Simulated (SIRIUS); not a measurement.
# ZrN (P6_3/mmc) in SIRIUS: equation of state, part 3 of 3

SIRIUS 7.12.0.

### 6 Equation of state, PBEsol, 12.56 Å³/atom (volume scaled by 1.04)

The input, sirius.json:

```json
{
  "control": {
    "processing_unit": "cpu",
    "std_evp_solver_name": "lapack",
    "gen_evp_solver_name": "lapack",
    "verbosity": 2,
    "print_forces": false,
    "ortho_rf": true,
    "use_second_variation": true,
    "rmt_max": 3.0,
    "num_bands_to_print": 24,
    "save_wf": true
  },
  "parameters": {
    "electronic_structure_method": "full_potential_lapwlo",
    "xc_functionals": ["XC_GGA_X_PBE_SOL", "XC_GGA_C_PBE_SOL"],
    "core_relativity": "dirac",
    "valence_relativity": "iora",
    "num_fv_states": 30,
    "smearing": "fermi_dirac",
    "smearing_width": 0.0018374661,
    "pw_cutoff": 23,
    "gk_cutoff": 4.38,
    "lmax_apw": 13,
    "lmax_rho": 8,
    "lmax_pot": 8,
    "num_mag_dims": 0,
    "auto_rmt": 0,
    "ngridk": [10, 10, 5],
    "shiftk": [0, 0, 0],
    "num_dft_iter": 80,
    "energy_tol": 1e-07,
    "density_tol": 1e-05,
    "use_symmetry": true
  },
  "settings": {"tol_ne": 1e-10},
  "iterative_solver": {"type": "exact"},
  "mixer": {"type": "anderson", "beta": 0.5, "max_history": 8},
  "unit_cell": {
    "lattice_vectors": [[6.1022816869, 0.0, 0.0], [-3.0511408434, 5.2847309619, 0.0], [0.0, 0.0, 10.5114482617]],
    "atom_types": ["N", "Zr"],
    "atom_files": {"N": "N.json", "Zr": "Zr.json"},
    "atoms": {
      "N": [[0.0, 0.0, 0.5], [0.0, 0.0, 0.0]],
      "Zr": [[0.6666666667, 0.3333333333, 0.75], [0.3333333333, 0.6666666667, 0.25]]
    }
  }
}
```

The input, N.json:

```json
{
  "name": "nitrogen",
  "symbol": "N",
  "number": 7,
  "mass": 14.0067,
  "rmin": 1e-06,
  "rmt": 1.6,
  "nrmt": 800,
  "rinf": 13.03,
  "core": "1s",
  "valence": [
    {"basis": [{"enu": 0.22, "dme": 0, "n": 0, "auto": 0}, {"enu": 0.22, "dme": 1, "n": 0, "auto": 0}]},
    {"l": 0, "n": 1, "basis": [{"enu": 0.1648, "dme": 0, "n": 0, "auto": 0}]},
    {"l": 1, "n": 2, "basis": [{"enu": 0.32, "dme": 0, "n": 0, "auto": 0}]},
    {"l": 2, "n": 3, "basis": [{"enu": 0.32, "dme": 0, "n": 0, "auto": 0}]},
    {"l": 3, "n": 4, "basis": [{"enu": 0.32, "dme": 0, "n": 0, "auto": 0}]}
  ],
  "lo": [
    {
      "l": 0,
      "basis": [{"enu": 0.1648, "dme": 0, "n": 0, "auto": 0}, {"enu": 0.1648, "dme": 1, "n": 0, "auto": 0}]
    },
    {
      "l": 0,
      "basis": [{"enu": 0.1648, "dme": 1, "n": 0, "auto": 0}, {"enu": 0.1648, "dme": 2, "n": 0, "auto": 0}]
    },
    {
      "l": 0,
      "basis": [{"enu": 0.1648, "dme": 0, "n": 0, "auto": 0}, {"enu": 4.8522, "dme": 0, "n": 0, "auto": 0}]
    },
    {"l": 1, "basis": [{"enu": 0.32, "dme": 0, "n": 0, "auto": 0}, {"enu": 0.32, "dme": 1, "n": 0, "auto": 0}]},
    {"l": 1, "basis": [{"enu": 0.32, "dme": 1, "n": 0, "auto": 0}, {"enu": 0.32, "dme": 2, "n": 0, "auto": 0}]},
    {"l": 1, "basis": [{"enu": 0.32, "dme": 0, "n": 0, "auto": 0}, {"enu": 5.7106, "dme": 0, "n": 0, "auto": 0}]},
    {"l": 2, "basis": [{"enu": 0.32, "dme": 0, "n": 0, "auto": 0}, {"enu": 0.32, "dme": 1, "n": 0, "auto": 0}]},
    {"l": 2, "basis": [{"enu": 0.32, "dme": 1, "n": 0, "auto": 0}, {"enu": 0.32, "dme": 2, "n": 0, "auto": 0}]},
    {"l": 2, "basis": [{"enu": 0.32, "dme": 0, "n": 0, "auto": 0}, {"enu": 6.4138, "dme": 0, "n": 0, "auto": 0}]},
    {"l": 3, "basis": [{"enu": 0.32, "dme": 0, "n": 0, "auto": 0}, {"enu": 0.32, "dme": 1, "n": 0, "auto": 0}]}
  ],
  "free_atom": [... radial grid and density of the free atom, the start of the SCF ...]
}
```

The input, Zr.json:

```json
{
  "name": "zirconium",
  "symbol": "Zr",
  "number": 40,
  "mass": 91.224,
  "rmin": 1e-06,
  "rmt": 2.54,
  "nrmt": 800,
  "rinf": 17.42,
  "core": "1s2s2p3s3p3d",
  "valence": [
    {"basis": [{"enu": 0.22, "dme": 0, "n": 0, "auto": 0}, {"enu": 0.22, "dme": 1, "n": 0, "auto": 0}]},
    {"l": 0, "n": 1, "basis": [{"enu": 0.32, "dme": 0, "n": 0, "auto": 0}]},
    {"l": 1, "n": 2, "basis": [{"enu": 0.32, "dme": 0, "n": 0, "auto": 0}]},
    {"l": 2, "n": 3, "basis": [{"enu": 0.32, "dme": 0, "n": 0, "auto": 0}]},
    {"l": 3, "n": 4, "basis": [{"enu": 0.32, "dme": 0, "n": 0, "auto": 0}]}
  ],
  "lo": [
    {"l": 0, "basis": [{"enu": 0.32, "dme": 0, "n": 0, "auto": 0}, {"enu": 0.32, "dme": 1, "n": 0, "auto": 0}]},
    {
      "l": 0,
      "basis": [{"enu": -1.5412, "dme": 0, "n": 4, "auto": 1}, {"enu": -1.5412, "dme": 1, "n": 4, "auto": 1}]
    },
    {
      "l": 0,
      "basis": [{"enu": -1.5412, "dme": 1, "n": 4, "auto": 1}, {"enu": 0.32, "dme": 0, "n": 0, "auto": 0}]
    },
    {"l": 0, "basis": [{"enu": 0.32, "dme": 0, "n": 0, "auto": 0}, {"enu": 2.8, "dme": 0, "n": 0, "auto": 0}]},
    {"l": 1, "basis": [{"enu": 0.32, "dme": 0, "n": 0, "auto": 0}, {"enu": 0.32, "dme": 1, "n": 0, "auto": 0}]},
    {
      "l": 1,
      "basis": [{"enu": -0.7359, "dme": 0, "n": 4, "auto": 1}, {"enu": -0.7359, "dme": 1, "n": 4, "auto": 1}]
    },
    {
      "l": 1,
      "basis": [{"enu": -0.7359, "dme": 1, "n": 4, "auto": 1}, {"enu": 0.32, "dme": 0, "n": 0, "auto": 0}]
    },
    {"l": 1, "basis": [{"enu": 0.32, "dme": 0, "n": 0, "auto": 0}, {"enu": 3.172, "dme": 0, "n": 0, "auto": 0}]},
    {"l": 2, "basis": [{"enu": 0.32, "dme": 0, "n": 0, "auto": 0}, {"enu": 0.32, "dme": 1, "n": 0, "auto": 0}]},
    {"l": 2, "basis": [{"enu": 0.32, "dme": 1, "n": 0, "auto": 0}, {"enu": 0.32, "dme": 2, "n": 0, "auto": 0}]},
    {"l": 2, "basis": [{"enu": 0.32, "dme": 0, "n": 0, "auto": 0}, {"enu": 2.738, "dme": 0, "n": 0, "auto": 0}]},
    {"l": 3, "basis": [{"enu": 0.32, "dme": 0, "n": 0, "auto": 0}, {"enu": 0.32, "dme": 1, "n": 0, "auto": 0}]},
    {"l": 3, "basis": [{"enu": 0.32, "dme": 0, "n": 0, "auto": 0}, {"enu": 3.017, "dme": 0, "n": 0, "auto": 0}]}
  ],
  "free_atom": [... radial grid and density of the free atom, the start of the SCF ...]
}
```

The input, sirius_start.json:

```json
{
  "control": {
    "processing_unit": "cpu",
    "std_evp_solver_name": "lapack",
    "gen_evp_solver_name": "lapack",
    "verbosity": 1,
    "print_forces": false,
    "ortho_rf": true,
    "use_second_variation": true,
    "rmt_max": 3.0,
    "num_bands_to_print": 24,
    "save_wf": false
  },
  "parameters": {
    "electronic_structure_method": "full_potential_lapwlo",
    "xc_functionals": ["XC_LDA_X", "XC_LDA_C_PW"],
    "core_relativity": "dirac",
    "valence_relativity": "iora",
    "num_fv_states": 30,
    "smearing": "fermi_dirac",
    "smearing_width": 0.0055123983,
    "pw_cutoff": 23,
    "gk_cutoff": 3.5,
    "lmax_apw": 13,
    "lmax_rho": 8,
    "lmax_pot": 8,
    "num_mag_dims": 0,
    "auto_rmt": 0,
    "ngridk": [4, 4, 2],
    "shiftk": [0, 0, 0],
    "num_dft_iter": 30,
    "energy_tol": 0.01,
    "density_tol": 0.05,
    "use_symmetry": true
  },
  "settings": {"tol_ne": 1e-10},
  "iterative_solver": {"type": "exact"},
  "mixer": {"type": "anderson", "beta": 0.5, "max_history": 8},
  "unit_cell": {
    "lattice_vectors": [[6.1022816869, 0.0, 0.0], [-3.0511408434, 5.2847309619, 0.0], [0.0, 0.0, 10.5114482617]],
    "atom_types": ["N", "Zr"],
    "atom_files": {"N": "N.json", "Zr": "Zr.json"},
    "atoms": {
      "N": [[0.0, 0.0, 0.5], [0.0, 0.0, 0.0]],
      "Zr": [[0.6666666667, 0.3333333333, 0.75], [0.3333333333, 0.6666666667, 0.25]]
    }
  }
}
```

Potentials or basis: all-electron FP-LAPW, apw+lo standard.

Launch:

```bash
$ OMP_NUM_THREADS=1 sirius.scf --input=sirius_start.json --output=start.json
$ OMP_NUM_THREADS=1 sirius.scf --input=sirius.json --output=output.json --task=1
```

Wall time 6.4 min (1 thread of Intel Xeon at 2.50GHz (Skylake/Cascade Lake), shared host); peak memory 1 GiB.

It converged, with:

| Item | Value |
| --- | --- |
| Free energy | -198745.5261 eV |
| Band gap on the k mesh | none (metal or under the smearing width) |
| All electrons inside the program's atomic spheres | Zr 37.92; N 5.91 (radii N 1.6, Zr 2.54 bohr) |

### 7 Equation of state, PBEsol, 12.80 Å³/atom (volume scaled by 1.06)

sirius.json: that of step 6 with these lines changed.

```diff
@@ -39,3 +39,3 @@
   "unit_cell": {
-    "lattice_vectors": [[6.1022816869, 0.0, 0.0], [-3.0511408434, 5.2847309619, 0.0], [0.0, 0.0, 10.5114482617]],
+    "lattice_vectors": [[6.1411507709, 0.0, 0.0], [-3.0705753856, 5.3183925761, 0.0], [0.0, 0.0, 10.5784019666]],
     "atom_types": ["N", "Zr"],
```

The input, N.json:

```json
{
  "name": "nitrogen",
  "symbol": "N",
  "number": 7,
  "mass": 14.0067,
  "rmin": 1e-06,
  "rmt": 1.6,
  "nrmt": 800,
  "rinf": 13.03,
  "core": "1s",
  "valence": [
    {"basis": [{"enu": 0.21, "dme": 0, "n": 0, "auto": 0}, {"enu": 0.21, "dme": 1, "n": 0, "auto": 0}]},
    {"l": 0, "n": 1, "basis": [{"enu": 0.1547, "dme": 0, "n": 0, "auto": 0}]},
    {"l": 1, "n": 2, "basis": [{"enu": 0.31, "dme": 0, "n": 0, "auto": 0}]},
    {"l": 2, "n": 3, "basis": [{"enu": 0.31, "dme": 0, "n": 0, "auto": 0}]},
    {"l": 3, "n": 4, "basis": [{"enu": 0.31, "dme": 0, "n": 0, "auto": 0}]}
  ],
  "lo": [
    {
      "l": 0,
      "basis": [{"enu": 0.1547, "dme": 0, "n": 0, "auto": 0}, {"enu": 0.1547, "dme": 1, "n": 0, "auto": 0}]
    },
    {
      "l": 0,
      "basis": [{"enu": 0.1547, "dme": 1, "n": 0, "auto": 0}, {"enu": 0.1547, "dme": 2, "n": 0, "auto": 0}]
    },
    {
      "l": 0,
      "basis": [{"enu": 0.1547, "dme": 0, "n": 0, "auto": 0}, {"enu": 4.8422, "dme": 0, "n": 0, "auto": 0}]
    },
    {"l": 1, "basis": [{"enu": 0.31, "dme": 0, "n": 0, "auto": 0}, {"enu": 0.31, "dme": 1, "n": 0, "auto": 0}]},
    {"l": 1, "basis": [{"enu": 0.31, "dme": 1, "n": 0, "auto": 0}, {"enu": 0.31, "dme": 2, "n": 0, "auto": 0}]},
    {"l": 1, "basis": [{"enu": 0.31, "dme": 0, "n": 0, "auto": 0}, {"enu": 5.7006, "dme": 0, "n": 0, "auto": 0}]},
    {"l": 2, "basis": [{"enu": 0.31, "dme": 0, "n": 0, "auto": 0}, {"enu": 0.31, "dme": 1, "n": 0, "auto": 0}]},
    {"l": 2, "basis": [{"enu": 0.31, "dme": 1, "n": 0, "auto": 0}, {"enu": 0.31, "dme": 2, "n": 0, "auto": 0}]},
    {"l": 2, "basis": [{"enu": 0.31, "dme": 0, "n": 0, "auto": 0}, {"enu": 6.4037, "dme": 0, "n": 0, "auto": 0}]},
    {"l": 3, "basis": [{"enu": 0.31, "dme": 0, "n": 0, "auto": 0}, {"enu": 0.31, "dme": 1, "n": 0, "auto": 0}]}
  ],
  "free_atom": [... radial grid and density of the free atom, the start of the SCF ...]
}
```

The input, Zr.json:

```json
{
  "name": "zirconium",
  "symbol": "Zr",
  "number": 40,
  "mass": 91.224,
  "rmin": 1e-06,
  "rmt": 2.54,
  "nrmt": 800,
  "rinf": 17.42,
  "core": "1s2s2p3s3p3d",
  "valence": [
    {"basis": [{"enu": 0.21, "dme": 0, "n": 0, "auto": 0}, {"enu": 0.21, "dme": 1, "n": 0, "auto": 0}]},
    {"l": 0, "n": 1, "basis": [{"enu": 0.31, "dme": 0, "n": 0, "auto": 0}]},
    {"l": 1, "n": 2, "basis": [{"enu": 0.31, "dme": 0, "n": 0, "auto": 0}]},
    {"l": 2, "n": 3, "basis": [{"enu": 0.31, "dme": 0, "n": 0, "auto": 0}]},
    {"l": 3, "n": 4, "basis": [{"enu": 0.31, "dme": 0, "n": 0, "auto": 0}]}
  ],
  "lo": [
    {"l": 0, "basis": [{"enu": 0.31, "dme": 0, "n": 0, "auto": 0}, {"enu": 0.31, "dme": 1, "n": 0, "auto": 0}]},
    {
      "l": 0,
      "basis": [{"enu": -1.5512, "dme": 0, "n": 4, "auto": 1}, {"enu": -1.5512, "dme": 1, "n": 4, "auto": 1}]
    },
    {
      "l": 0,
      "basis": [{"enu": -1.5512, "dme": 1, "n": 4, "auto": 1}, {"enu": 0.31, "dme": 0, "n": 0, "auto": 0}]
    },
    {"l": 0, "basis": [{"enu": 0.31, "dme": 0, "n": 0, "auto": 0}, {"enu": 2.79, "dme": 0, "n": 0, "auto": 0}]},
    {"l": 1, "basis": [{"enu": 0.31, "dme": 0, "n": 0, "auto": 0}, {"enu": 0.31, "dme": 1, "n": 0, "auto": 0}]},
    {
      "l": 1,
      "basis": [{"enu": -0.7459, "dme": 0, "n": 4, "auto": 1}, {"enu": -0.7459, "dme": 1, "n": 4, "auto": 1}]
    },
    {
      "l": 1,
      "basis": [{"enu": -0.7459, "dme": 1, "n": 4, "auto": 1}, {"enu": 0.31, "dme": 0, "n": 0, "auto": 0}]
    },
    {"l": 1, "basis": [{"enu": 0.31, "dme": 0, "n": 0, "auto": 0}, {"enu": 3.162, "dme": 0, "n": 0, "auto": 0}]},
    {"l": 2, "basis": [{"enu": 0.31, "dme": 0, "n": 0, "auto": 0}, {"enu": 0.31, "dme": 1, "n": 0, "auto": 0}]},
    {"l": 2, "basis": [{"enu": 0.31, "dme": 1, "n": 0, "auto": 0}, {"enu": 0.31, "dme": 2, "n": 0, "auto": 0}]},
    {"l": 2, "basis": [{"enu": 0.31, "dme": 0, "n": 0, "auto": 0}, {"enu": 2.728, "dme": 0, "n": 0, "auto": 0}]},
    {"l": 3, "basis": [{"enu": 0.31, "dme": 0, "n": 0, "auto": 0}, {"enu": 0.31, "dme": 1, "n": 0, "auto": 0}]},
    {"l": 3, "basis": [{"enu": 0.31, "dme": 0, "n": 0, "auto": 0}, {"enu": 3.007, "dme": 0, "n": 0, "auto": 0}]}
  ],
  "free_atom": [... radial grid and density of the free atom, the start of the SCF ...]
}
```

sirius_start.json: that of step 6 with these lines changed.

```diff
@@ -39,3 +39,3 @@
   "unit_cell": {
-    "lattice_vectors": [[6.1022816869, 0.0, 0.0], [-3.0511408434, 5.2847309619, 0.0], [0.0, 0.0, 10.5114482617]],
+    "lattice_vectors": [[6.1411507709, 0.0, 0.0], [-3.0705753856, 5.3183925761, 0.0], [0.0, 0.0, 10.5784019666]],
     "atom_types": ["N", "Zr"],
```

Launch:

```bash
$ OMP_NUM_THREADS=1 sirius.scf --input=sirius_start.json --output=start.json
$ OMP_NUM_THREADS=1 sirius.scf --input=sirius.json --output=output.json --task=1
```

It took 6.9 min on 1 thread of Intel Xeon at 2.50GHz (Skylake/Cascade Lake), shared host; peak memory 1 GiB.

Results (log left out):

```
Free energy                                       : -198745.4261 eV
Band gap on the k mesh                            : none (metal or under the smearing width)
All electrons inside the program's atomic spheres : Zr 37.88; N 5.90 (radii N 1.6, Zr 2.54 bohr)
```

### 8 Equation of state, PBEsol

Potentials or basis: all-electron FP-LAPW, apw+lo standard.

No new run: the results of the series are fitted here.

What came out:

- Equilibrium volume: 11.78 Å³/atom
- Bulk modulus at fixed shape and positions: 264 GPa
- Pressure derivative of the bulk modulus: 4.3

Energy against volume, from the lowest point:
```tsv
volume (Å³/atom)	energy (meV/atom)
11.351	13.59
11.592	2.29
11.834	0.00
12.075	5.60
12.317	18.35
12.558	37.56
12.800	62.57
```

Caveat: the cell was scaled at fixed shape and fractional positions, which overstates the stiffness of a crystal with free parameters, most of all of layers and chains.
